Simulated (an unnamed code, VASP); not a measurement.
# InGaP2 (Ga0.51In0.49P, zinc blende alloy lattice matched to GaAs): VASP beside the unnamed code

Aim: how closely do two programs agree when they are given the same cell, functional and k mesh? The cell is invented: As first built, before any earlier steps moved the atoms or strained the cell (in the runner's words): 1x2x2 conventional cells of the GaP type (32 atoms: 16 P, 8 Ga, 8 In); Ga/In share their sites, the best of 600 random draws by like-pair counts in two shells; start lattice by linear mixing of the end members' cells; atoms moved at random by 0.02 A. It may not be a known or stable phase. Of the first pair: The structure shown is the end of the unnamed-code relaxation below.

Calculated with the unnamed code; plane waves, with VASP 6.6.1 beside it; PBE and PBE with D3(BJ).

**1. The starting structure**

The structure is orthorhombic, space group Cmm2 (No. 35). Conventional cell: a = 16.191 Å, b = 16.226 Å, c = 5.731 Å, α = 90.00°, β = 90.00°, γ = 90.00°. Nearest to P lie 2 Ga at 2.39 to 2.41 Å and 2 In at 2.56 to 2.57 Å. P has 3 Ga at 2.39 to 2.41 Å and 1 In at 2.60 Å nearest. Nearest to P lie 2 Ga at 2.40 Å and 2 In at 2.55 to 2.57 Å. Nearest to P lie 3 Ga at 2.41 to 2.43 Å and 1 In at 2.56 Å. Nearest to P lie 1 Ga at 2.38 Å and 3 In at 2.55 to 2.56 Å. Nearest to P lie 4 In at 2.53 to 2.55 Å. It derives from GaP. Farther neighbours are not listed.

**2. The unnamed code: relaxation, PBE**

The unnamed code runs on its default PAW (the set named soft_2) files.

This run makes the geometry at which the two programs are then compared.

Contents of input.yaml:

```yaml
crystal:
  lattice:
    - [5.73103, 2.0e-05, 4.0e-05]
    - [5.0e-05, 11.46131, 0.01232]
    - [8.0e-05, 0.01232, 11.4611]
  atoms:
    - { symbol: P, position: [0.2502, 0.13936, 0.37388] }
    - { symbol: P, position: [0.23687, 0.37976, 0.13014] }
    - { symbol: P, position: [0.78364, 0.12635, 0.12387] }
    - { symbol: P, position: [0.73206, 0.36665, 0.36685] }
    - { symbol: P, position: [0.23691, 0.12013, 0.8705] }
    - { symbol: P, position: [0.25017, 0.36048, 0.62673] }
    - { symbol: P, position: [0.73209, 0.1332, 0.63374] }
    - { symbol: P, position: [0.78363, 0.37349, 0.87674] }
    - { symbol: P, position: [0.26497, 0.6165, 0.36686] }
    - { symbol: P, position: [0.25012, 0.87636, 0.11087] }
    - { symbol: P, position: [0.73204, 0.61649, 0.117] }
    - { symbol: P, position: [0.75786, 0.87664, 0.37358] }
    - { symbol: P, position: [0.25021, 0.62348, 0.88972] }
    - { symbol: P, position: [0.26492, 0.88338, 0.63378] }
    - { symbol: P, position: [0.75789, 0.6232, 0.62701] }
    - { symbol: P, position: [0.73203, 0.88337, 0.88358] }
    - { symbol: Ga, position: [0.00015, 0.00023, 0.99628] }
    - { symbol: Ga, position: [0.00018, 0.25391, 0.25001] }
    - { symbol: Ga, position: [0.00017, 0.24592, 0.75061] }
    - { symbol: Ga, position: [0.49815, 0.005, 0.75535] }
    - { symbol: Ga, position: [0.49785, 0.24993, 0.5003] }
    - { symbol: Ga, position: [0.00019, 0.49962, 0.00429] }
    - { symbol: Ga, position: [0.49814, 0.49489, 0.24525] }
    - { symbol: Ga, position: [0.49778, 0.74994, 0.00031] }
    - { symbol: In, position: [0.50075, 0.00461, 0.2456] }
    - { symbol: In, position: [0.50168, 0.24995, 0.00034] }
    - { symbol: In, position: [0.00017, 0.00878, 0.50513] }
    - { symbol: In, position: [0.00011, 0.74507, 0.24143] }
    - { symbol: In, position: [0.00019, 0.49105, 0.49544] }
    - { symbol: In, position: [0.00011, 0.75475, 0.75919] }
    - { symbol: In, position: [0.50079, 0.49521, 0.75497] }
    - { symbol: In, position: [0.50095, 0.74995, 0.50033] }
kpoints:
  mp_grid: { grid: [3, 2, 2], shift: [0.0, 0.5, 0.5] }
hamiltonian:
  xc: pbe
scf:
  occupations: { method: fermi_dirac, width: 0.01 }
output:
  forces: true
  stress: true
relax:
  f_tol: 0.02
  max_steps: 25
  cell: { stress_tol: 0.1 }
basis:
  ecutwfc: "520 eV"
```

The run is started by

```console
dft run input.yaml --threads 8 --pin off --max-ram 15360MiB --backend cpu --events-out ev --progress --plain --runs-dir out
```

Numbers of over 12 decimals in the logs are rounded to 6 here.

Output:

```text
The last accepted step is kept in <dir> (removed where the run ends without a failure and the disk answers)
Engine: dft, x86_64-unknown-linux-gnu
Pseudopotentials: kind: paw
Pseudopotential: P, paw, valence charge 5, recommended cutoff 420 eV (normal), P.paw
Pseudopotential: Ga, paw, valence charge 13, recommended cutoff 420 eV (normal), Ga.paw
Pseudopotential: In, paw, valence charge 13, recommended cutoff 420 eV (normal), In.paw
Functional definition: PBE
  parameter kappa = 0.804
  parameter beta = 0.066725
  exchange = pbe_x(kappa = kappa, mu = beta*pi^2/3)
  correlation = pbe_c(beta = beta)
Crystal: 32 atoms, lattice volume = 752.823 Å³
Basis set: ecut = 520 eV, 20289 PW (Γ), exchange–correlation on 90×180×180 points (8 copies of the dense FFT grid, shifted against one another)
Bands: 176, of which v1, the nominal top of the filled ones, is band 144 counted from 1 (143 counted from 0)
Symmetry: 1 space group operations
Space group: P1 (ITA 1), of the structure as read, at distance tolerance 9.1e-5 Å
k-points: 6 of 12 (time reversal used)
Non-local potential: P, projectors of the file, l = 0: 2, l = 1: 2, l = 2: 2
Non-local potential: Ga, projectors of the file, l = 0: 2, l = 1: 2, l = 2: 3, l = 3: 1
Non-local potential: In, projectors of the file, l = 0: 2, l = 1: 2, l = 2: 2, l = 3: 2
PAW form: soft (Blöchl's): semilocal exchange-correlation on the pseudo side does not see the compensation charge
PAW one-centre angular grid: P, 110 points (default); XC on 64 Gauss nodes
PAW one-centre angular grid: Ga, 590 points (default); XC on 64 Gauss nodes
PAW one-centre angular grid: In, 590 points (default); XC on 64 Gauss nodes
Initial density: superposition of atomic densities (neutral atoms: chi_scale 0, normalization atom), corrected by the library's trained network
Initial wavefunctions: pseudopotential atomic-orbital guess
Functional: x = pbe(κ = 0.804, μ = 0.219515), c = pbe(β = 0.066725)
SCF iter   1: F=—  HF=-87147.984330 eV  |F-HF|=—  |Δ(HF+E_count)|=         —  Δρ=1.53e-3  dr2=3.29e-2  ethr=1.77e-3  ⟨swp⟩=8.0  Hψ=4716  notcnv=0  defer=12
preconditioner: auto → Resta (q_TF=auto, 2.325 Å⁻¹)  ε∞=3.9  [insulator: Δε(μ)=1.566 eV  Ē_g=13.433 eV  σ=0.010 eV  W_gap=1.00  n_scr=158 (ndim 8)  ℏωp=23.0 eV  f_vac=0.019  D(μ)=0.00/eV (n_scr^D=0)  ε∞_Penn≈3.9]
SCF iter   2: F=—  HF=-87147.961108 eV  |F-HF|=—  |Δ(HF+E_count)|=   2.32e-2  Δρ=7.56e-4  dr2=7.28e-3  ethr=1.14e-5  ⟨swp⟩=3.0  Hψ=2261  notcnv=0  defer=152
SCF iter   3: F=—  HF=-87147.961681 eV  |F-HF|=—  |Δ(HF+E_count)|=   5.73e-4  Δρ=4.73e-4  dr2=1.39e-3  ethr=2.53e-6  ⟨swp⟩=2.0  Hψ=1808  notcnv=0  defer=152
SCF iter   4: F=—  HF=-87147.961104 eV  |F-HF|=—  |Δ(HF+E_count)|=   5.77e-4  Δρ=1.68e-4  dr2=3.10e-4  ethr=4.82e-7  ⟨swp⟩=2.0  Hψ=1794  notcnv=0  defer=152
SCF iter   5: F=—  HF=-87147.961418 eV  |F-HF|=—  |Δ(HF+E_count)|=   3.14e-4  Δρ=5.66e-5  dr2=4.38e-5  ethr=1.08e-7  ⟨swp⟩=2.0  Hψ=1701  notcnv=0  defer=152
SCF iter   6: F=—  HF=-87147.961377 eV  |F-HF|=—  |Δ(HF+E_count)|=   4.13e-5  Δρ=2.63e-5  dr2=4.05e-6  ethr=1.52e-8  ⟨swp⟩=2.0  Hψ=1288  notcnv=0  defer=152
SCF iter   7: F=—  HF=-87147.961380 eV  |F-HF|=—  |Δ(HF+E_count)|=   3.08e-6  Δρ=5.59e-6  dr2=7.96e-7  ethr=1.41e-9  ⟨swp⟩=3.0  Hψ=1846  notcnv=0  defer=152
SCF iter   8: F=-87147.961380 eV  HF=-87147.961380 eV  |F-HF|=7.04e-9  |Δ(HF+E_count)|=   3.01e-7  Δρ=1.81e-6  dr2=2.96e-8  ethr=3.47e-11  ⟨swp⟩=3.0  Hψ=3522  notcnv=0
SCF 1 converged in 8 iterations: F = -87147.961380 eV  dr2 = 2.96e-8
  greatest PAW one-centre occupation: 0.994 electrons in one spin orbital (limit 2), on the Ga atom at site 23 (counted from 0), in its partial waves of l = 2
relax step   1: F+E_penalty+E_count = -87147.96138003 eV  Δ(F+E_penalty+E_count) = +0.000e0 eV  max|allowed force component| = 2.306e-3 eV/Å  Δτ_max = 0.0000 Å  P = +0.004 GPa  Ω = 752.823 Å³  (8 SCF iters, dr2 threshold 1.00e-7 eV, accepted)
Initial density: handed on by an earlier stage of this run
Initial wavefunctions: pseudopotential atomic-orbital guess (no wavefunctions were taken with the density)
iter 1 solved again at ethr=1.67e-7 eV; its pass at ethr=3.10e-3 eV (dr2=4.82e-4 eV) is discarded
SCF iter   1: F=—  HF=-87147.961456 eV  |F-HF|=—  |Δ(HF+E_count)|=         —  Δρ=2.06e-6  dr2=3.29e-8  ethr=1.67e-7  ⟨swp⟩=5.0  Hψ=8424  notcnv=0
eigensolver tolerance schedule: the retry pair's looser diagonalisation over-reported the residual by 14641.45 of it (diagonalisation noise at 3.78 of the residual, at the tolerance the schedule requests for it); recorded, not acted on — ethr = c·dr2/N_el stays at c = 1.0e-1
preconditioner: auto → Resta (q_TF=auto, 2.325 Å⁻¹)  ε∞=3.9  [insulator: Δε(μ)=1.578 eV  Ē_g=13.425 eV  σ=0.010 eV  W_gap=1.00  n_scr=158 (ndim 8)  ℏωp=23.0 eV  f_vac=0.013  D(μ)=0.00/eV (n_scr^D=0)  ε∞_Penn≈3.9]
SCF iter   2: F=—  HF=-87147.961380 eV  |F-HF|=—  |Δ(HF+E_count)|=   7.56e-5  Δρ=7.40e-7  dr2=3.96e-9  ethr=1.14e-11  ⟨swp⟩=4.0  Hψ=2311  notcnv=0
SCF iter   3: F=—  HF=-87147.961380 eV  |F-HF|=—  |Δ(HF+E_count)|=   3.74e-9  Δρ=5.41e-7  dr2=2.17e-9  ethr=1.00e-12  ⟨swp⟩=4.8  Hψ=3788  notcnv=0
SCF iter   4: F=-87147.961380 eV  HF=-87147.961380 eV  |F-HF|=8.00e-10  |Δ(HF+E_count)|=   5.54e-9  Δρ=1.95e-7  dr2=5.38e-10  ethr=1.00e-12  ⟨swp⟩=5.0  Hψ=3100  notcnv=0
SCF 2 converged in 4 iterations: F = -87147.961380 eV  dr2 = 5.38e-10
relax step   2: F+E_penalty+E_count = -87147.96138005 eV  Δ(F+E_penalty+E_count) = -2.469e-8 eV  max|allowed force component| = 2.310e-3 eV/Å  Δτ_max = 0.0000 Å  P = +0.004 GPa  Ω = 752.823 Å³  stress off target by 6.40e-3 GPa  SCF on the basis re-selected at this cell (its energy is not comparable with the rows above)  (4 SCF iters)
basis re-selected at this cell: Δ(F+E_penalty+E_count) = -2.469e-8 eV, ΔP = +0.000 GPa vs the last step (what re-selecting the basis moved, of the pressure what is left beyond the Pulay correction that the steps carried, after the strain that the cell walked since its last selection, with what the two solves' SCF thresholds leave and, on support functions, any second-order correction that the steps lacked; it is no m [...]
SCF converged after 4 iterations
Free energy (F): -87147.961380 eV
Harris-Foulkes:  -87147.961380 eV  (|F-HF|=8.00e-10)
Internal energy: -87147.961380 eV  (E = F + TS)
E sigma→0 (E₀):  -87147.961380 eV
Fermi energy:    7.371600 eV
--- Per-component energies (eV) ---
  E_band       = -986.802443
  E_kinetic    = 3980.738239
  E_local      = -29377.325519  (includes V_loc(G=0)·N_el)
  E_nonlocal   = 6883.777017
  E_hartree    = 12803.028253
  E_xc         = -3249.717209
  E_vxc        = -2218.755742  (∫ρ·V_xc dr)
  E_paw        = -58273.640738  (= ΣΔE_a)
  E_vpaw       = -5861.293239  (= ΣTr[D̂ρ^β])
  E_aug_tail   = -0.000046  (compensation charges beyond the density's cutoff)
  E_ewald      = -19914.821376
  E_smearing   = -0.000000  (= −TS)
  E_closure    = 0.000000  (closes the sum)
  Σ components = -87147.961380   (vs F -87147.961380, Δ=0.00e0)
--- Forces (eV/Å), atoms counted from 1 ---
  atom   1  P     -0.00066329    -0.00024760    -0.00103000
  atom   2  P      0.00054454    -0.00127999    -0.00072462
  atom   3  P      0.00026210     0.00042490     0.00031769
  atom   4  P      0.00067603    -0.00066332     0.00037631
  atom   5  P      0.00098224     0.00000875     0.00036028
  atom   6  P     -0.00062176    -0.00001912     0.00000134
  atom   7  P      0.00020356     0.00104140    -0.00076174
  atom   8  P      0.00060604    -0.00025952    -0.00029277
  atom   9  P     -0.00082442    -0.00149121    -0.00156709
  atom  10  P     -0.00038239     0.00031621    -0.00023826
  atom  11  P      0.00096472    -0.00073250     0.00004009
  atom  12  P     -0.00146435     0.00117796    -0.00068829
  atom  13  P     -0.00104241     0.00019955     0.00086168
  atom  14  P     -0.00084832     0.00121827     0.00105196
  atom  15  P     -0.00132034    -0.00105100     0.00045838
  atom  16  P      0.00038815     0.00016877     0.00059013
  atom  17  Ga     0.00068315     0.00036948     0.00033179
  atom  18  Ga    -0.00008553     0.00065554    -0.00065817
  atom  19  Ga     0.00031867    -0.00009320     0.00047939
  atom  20  Ga    -0.00024908    -0.00230972    -0.00117260
  atom  21  Ga     0.00091221    -0.00025225     0.00051651
  atom  22  Ga    -0.00021326     0.00060350     0.00022543
  atom  23  Ga     0.00071195     0.00218726     0.00194081
  atom  24  Ga     0.00085210    -0.00056011    -0.00093593
  atom  25  In     0.00099875    -0.00116211     0.00160815
  atom  26  In    -0.00104089    -0.00065847    -0.00089536
  atom  27  In    -0.00037284    -0.00001888     0.00152244
  atom  28  In     0.00032310    -0.00084322     0.00032765
  atom  29  In    -0.00072697     0.00071983    -0.00033213
  atom  30  In     0.00066671     0.00101505    -0.00071783
  atom  31  In     0.00079237     0.00224138    -0.00077777
  atom  32  In    -0.00103068    -0.00070573    -0.00021744
  max |Σ_I F_I| component: 1.57e-7 eV/Å
--- Stress (GPa, compression-positive) ---
        0.000458      -0.000244      -0.000390
       -0.000244       0.005223      -0.000341
       -0.000390      -0.000341       0.006288
  P = ⅓ Tr σ = 0.0040 GPa (0.040 kbar)
--- Relaxed structure (1 steps of the walk, 1 accepted, 1 SCFs on fresh bases) ---
  F+E_penalty+E_count = -87147.96138005 eV   max|allowed force component| = 2.310e-3 eV/Å   (the final SCF, on the basis selected at the relaxed cell)
  cell:  # Å, volume = 752.8228 Å³
    - [5.73103, 2.0e-5, 4.0e-5]
    - [5.0e-5, 11.46131, 0.01232]
    - [8.0e-5, 0.01232, 11.4611]
  atoms:
    - { symbol: P, position: [0.250200, 0.13936, 0.37388] }
    - { symbol: P, position: [0.236870, 0.379760, 0.13014] }
    - { symbol: P, position: [0.78364, 0.12635, 0.123870] }
    - { symbol: P, position: [0.732060, 0.366650, 0.366850] }
    - { symbol: P, position: [0.23691, 0.120130, 0.870500] }
    - { symbol: P, position: [0.25017, 0.360480, 0.62673] }
    - { symbol: P, position: [0.732090, 0.133200, 0.633740] }
    - { symbol: P, position: [0.78363, 0.37349, 0.876740] }
    - { symbol: P, position: [0.264970, 0.6165, 0.366860] }
    - { symbol: P, position: [0.25012, 0.876360, 0.110870] }
    - { symbol: P, position: [0.73204, 0.61649, 0.117] }
    - { symbol: P, position: [0.757860, 0.876640, 0.373580] }
    - { symbol: P, position: [0.250210, 0.62348, 0.889720] }
    - { symbol: P, position: [0.264920, 0.88338, 0.633780] }
    - { symbol: P, position: [0.75789, 0.623200, 0.62701] }
    - { symbol: P, position: [0.732030, 0.88337, 0.883580] }
    - { symbol: Ga, position: [0.00015, 0.00023, 0.99628] }
    - { symbol: Ga, position: [0.00018, 0.25391, 0.25001] }
    - { symbol: Ga, position: [0.00017, 0.245920, 0.750610] }
    - { symbol: Ga, position: [0.498150, 0.005, 0.755350] }
    - { symbol: Ga, position: [0.497850, 0.24993, 0.5003] }
    - { symbol: Ga, position: [0.00019, 0.499620, 0.00429] }
    - { symbol: Ga, position: [0.498140, 0.49489, 0.24525] }
    - { symbol: Ga, position: [0.497780, 0.749940, 0.00031] }
    - { symbol: In, position: [0.500750, 0.00461, 0.2456] }
    - { symbol: In, position: [0.50168, 0.249950, 0.00034] }
    - { symbol: In, position: [0.00017, 0.00878, 0.50513] }
    - { symbol: In, position: [0.00011, 0.745070, 0.24143] }
    - { symbol: In, position: [0.00019, 0.491050, 0.495440] }
    - { symbol: In, position: [0.00011, 0.75475, 0.75919] }
    - { symbol: In, position: [0.500790, 0.495210, 0.754970] }
    - { symbol: In, position: [0.50095, 0.74995, 0.50033] }
```

The job ended after 20 s (8 threads of Intel Xeon 6975P-C (Granite Rapids), shared host; peak memory 4.6 GiB).

The column dr2 measures how far the density is from self-consistency, as an energy; F and HF (Harris–Foulkes) agree once it is small.

**3. VASP: single point, PBE, relaxed cell, pair 1**

The same cell, functional, mesh and smearing now go to VASP, with its own data sets.

Lines of VASP's logs that name or quote its potential files are left out.

Contents of INCAR:

```
SYSTEM = InGaP2
PREC = Accurate
ENCUT = 500
EDIFF = 1E-06
NELM = 120
ISMEAR = -1
SIGMA = 0.01
LREAL = Auto
ALGO = Normal
GGA = PE
NBANDS = 168
LORBIT = 11
LWAVE = .FALSE.
LCHARG = .FALSE.
ISIF = 2
ISYM = 0
LASPH = .TRUE.
GGA_COMPAT = .FALSE.
EFERMI = MIDGAP
KPAR = 4
```

Contents of POSCAR:

```
InGaP2
1.0
    5.7310300000      0.0000200000      0.0000400000
    0.0000500000     11.4613100000      0.0123200000
    0.0000800000      0.0123200000     11.4611000000
P Ga In
16 8 8
Direct
    0.2502000000      0.1393600000      0.3738800000
    0.2368700000      0.3797600000      0.1301400000
    0.7836400000      0.1263500000      0.1238700000
    0.7320600000      0.3666500000      0.3668500000
    0.2369100000      0.1201300000      0.8705000000
    0.2501700000      0.3604800000      0.6267300000
    0.7320900000      0.1332000000      0.6337400000
    0.7836300000      0.3734900000      0.8767400000
    0.2649700000      0.6165000000      0.3668600000
    0.2501200000      0.8763600000      0.1108700000
    0.7320400000      0.6164900000      0.1170000000
    0.7578600000      0.8766400000      0.3735800000
    0.2502100000      0.6234800000      0.8897200000
    0.2649200000      0.8833800000      0.6337800000
    0.7578900000      0.6232000000      0.6270100000
    0.7320300000      0.8833700000      0.8835800000
    0.0001500000      0.0002300000      0.9962800000
    0.0001800000      0.2539100000      0.2500100000
    0.0001700000      0.2459200000      0.7506100000
    0.4981500000      0.0050000000      0.7553500000
    0.4978500000      0.2499300000      0.5003000000
    0.0001900000      0.4996200000      0.0042900000
    0.4981400000      0.4948900000      0.2452500000
    0.4977800000      0.7499400000      0.0003100000
    0.5007500000      0.0046100000      0.2456000000
    0.5016800000      0.2499500000      0.0003400000
    0.0001700000      0.0087800000      0.5051300000
    0.0001100000      0.7450700000      0.2414300000
    0.0001900000      0.4910500000      0.4954400000
    0.0001100000      0.7547500000      0.7591900000
    0.5007900000      0.4952100000      0.7549700000
    0.5009500000      0.7499500000      0.5003300000
```

Contents of KPOINTS:

```
Points of the shifted mesh
12
Reciprocal
 0.0000000000  0.2500000000  0.2500000000 1
 0.0000000000  0.2500000000  0.7500000000 1
 0.0000000000  0.7500000000  0.2500000000 1
 0.0000000000  0.7500000000  0.7500000000 1
 0.3333333333  0.2500000000  0.2500000000 1
 0.3333333333  0.2500000000  0.7500000000 1
 0.3333333333  0.7500000000  0.2500000000 1
 0.3333333333  0.7500000000  0.7500000000 1
 0.6666666667  0.2500000000  0.2500000000 1
 0.6666666667  0.2500000000  0.7500000000 1
 0.6666666667  0.7500000000  0.2500000000 1
 0.6666666667  0.7500000000  0.7500000000 1
```

PAW data sets: P, Ga_d and In_d (PBE family, release 64).

The run is started by

```console
mpirun -np 4 vasp_std
```

Output:

```text
[banner, memory and clock lines left out]
running    4 mpi-ranks, on    1 nodes
[...]
LDA part: xc-table for (Slater+PW92), standard interpolation
 POSCAR, INCAR and KPOINTS ok, starting setup
[...]
entering main loop
       N       E                     dE             d eps       ncg     rms          rms(c)
DAV:   1     0.358330902793E+04    0.35833E+04   -0.11533E+05  4184   0.218E+03
DAV:   2     0.739286523124E+03   -0.28440E+04   -0.27602E+04  4048   0.653E+02
DAV:   3    -0.313009640477E+02   -0.77059E+03   -0.72758E+03  4680   0.269E+02
DAV:   4    -0.137349006492E+03   -0.10605E+03   -0.10280E+03  5000   0.900E+01
[...]
DAV:  14    -0.139687732145E+03   -0.42220E-04   -0.46982E-04  6720   0.741E-02    0.295E-02
DAV:  15    -0.139687733406E+03   -0.12606E-05   -0.22479E-05  4648   0.351E-02    0.116E-02
DAV:  16    -0.139687732491E+03    0.91527E-06   -0.44139E-06  3296   0.367E-02
   1 F= -.13968773E+03 E0= -.13968773E+03  d E =0.000000E+00
```

OUTCAR, selected parts (step 3):

```text
  Total       -0.0835346     -0.1072235     -0.1052261     -0.0036238     -0.0140238      0.0098069
  in kB       -0.1777805     -0.2281958     -0.2239450     -0.0077122     -0.0298458      0.0208713
  external PRESSURE =      -0.2099738 kB  Pullay stress =       0.0000000 kB

 POSITION                                       TOTAL-FORCE (eV/Angst)
 -----------------------------------------------------------------------------------
      1.43394      1.60186      4.28680        -0.000381      0.004207     -0.004892
      1.35754      4.35416      1.49624         0.000471     -0.005044     -0.003705
      4.49108      1.44968      1.42127         0.001167      0.000594     -0.002178
      4.19551      4.20682      4.20905         0.000249      0.003744      0.001897
      1.35781      1.38758      9.97838         0.001941      0.004359      0.005111
      1.43380      4.13930      7.18747         0.000470     -0.002262      0.001034
      4.19569      1.53447      7.26503         0.001237     -0.002191     -0.002765
      4.49110      4.29150     10.05304        -0.000363     -0.000654      0.000222
      1.51861      7.07042      4.21223        -0.002638     -0.002028      0.001525
      1.43350     10.04560      1.28150        -0.001510      0.003919     -0.004874
      4.19538      7.06724      1.34857         0.001944      0.001471      0.001619
      4.34339     10.05206      4.29247        -0.001168      0.002933     -0.002984
      1.43406      7.15686     10.20486        -0.000953     -0.002173      0.003921
      1.51836     10.13251      7.27471        -0.003672      0.000444      0.000077
[...]
-----------------------------------------------------------------------------------
    total drift:                                0.039024     -0.006279      0.019993

  FREE ENERGIE OF THE ION-ELECTRON SYSTEM (eV)
  ---------------------------------------------------
  free  energy   TOTEN  =      -139.6877324906 eV

  energy  without entropy=     -139.6877324906  energy(sigma->0) =     -139.68773249

[... 3 further parts left out ...]
[key lines of the parts left out:]
E-fermi :   5.3615
```

The run ends at a pressure of -0.02 GPa, with forces up to 0.0092 eV/Å.

(Continued in part 2 of 3.)

[Lines on the potential files, build, host, timing and source positions are cut from VASP's logs without a mark.]

[Logs are printed without paths, hosts, clocks, repeated set-up lines and the standing remarks that a program may print on its own settings, such as how far it seeks lower states.]

[Hosts, paths, dates, database ids (printed as entryN), source tags and the programs' standing remarks are cut or masked in the printed files.]

[VASP runs that did not converge can be left out without a line of their own.]
